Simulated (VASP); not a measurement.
Wanted: the native input for a VASP 6.6.1 run.

* Task: relaxation of cell and atoms
* Functional: AM05
* Potentials or basis: VASP PAW PBE potentials, release 64 (Sb, Mg)
* Cutoff: 600 eV
* k mesh: 5 × 5 × 5
* Occupations: fermi-dirac, width 0.05 eV
* Spin: no spin polarisation
* Further INCAR settings: ALGO = Fast; EDIFF = 1e-07; IBRION = 2; EDIFFG = -0.01; NSW = 40; ISIF = 3

The structure of Mg3Sb lies in POSCAR:

```
Mg3Sb
1.0
    0.0000000000      3.6508170000      3.6508170000
    3.6508170000      0.0000000000      3.6508170000
    3.6508170000      3.6508170000      0.0000000000
Sb Mg
1 3
Direct
    0.5000000000      0.5000000000      0.5000000000
    0.7500000000      0.7500000000      0.7500000000
    0.2500000000      0.2500000000      0.2500000000
    0.0000000000      0.0000000000      0.0000000000
```

The cell comes from a database or a generator and needn't be the stable form of this composition.

These files were run (other wordings do the same):

INCAR

```
SYSTEM = Mg3Sb
PREC = Accurate
ENCUT = 600
EDIFF = 1E-7
ISMEAR = -1
SIGMA = 0.05
LREAL = .FALSE.
LASPH = .TRUE.
NELM = 80
ALGO = Fast
ISIF = 3
LWAVE = .FALSE.
LCHARG = .FALSE.
GGA = AM
IBRION = 2
NSW = 40
EDIFFG = -0.01
```

KPOINTS

```
regular mesh
0
G
  5 5 5
  0 0 0
```

Potentials or basis: VASP PAW PBE potentials, release 64 (Sb, Mg).

The run is started by

```bash
$ cat potpaw_PBE.64/Sb/POTCAR potpaw_PBE.64/Mg/POTCAR > POTCAR
$ mpirun -np 1 vasp_std > vasp.out
```

Results of the run:

```
Relaxed volume                         : 23.23 Å³/atom
Relaxed cell                           : a = 5.084 Å, b = 5.084 Å, c = 5.084 Å, α = 60.00°, β = 60.00°, γ = 60.00°
Space group after relaxing (to 0.05 Å) : Fm-3m (No. 225)
Energy gained by relaxing              : 5.7 meV/atom
Ionic steps                            : 3
Pressure after relaxing                : 0.0 GPa
Band gap on the k mesh                 : none (metal or under the smearing width)
```

Caveat: the PAW data sets were made with another functional, which shifts forces and pressure a little.

Run time: 36 s on 1 thread of Intel(R) Xeon(R) 6975P-C (Granite Rapids), on a shared host, peak memory 0.25 GiB.
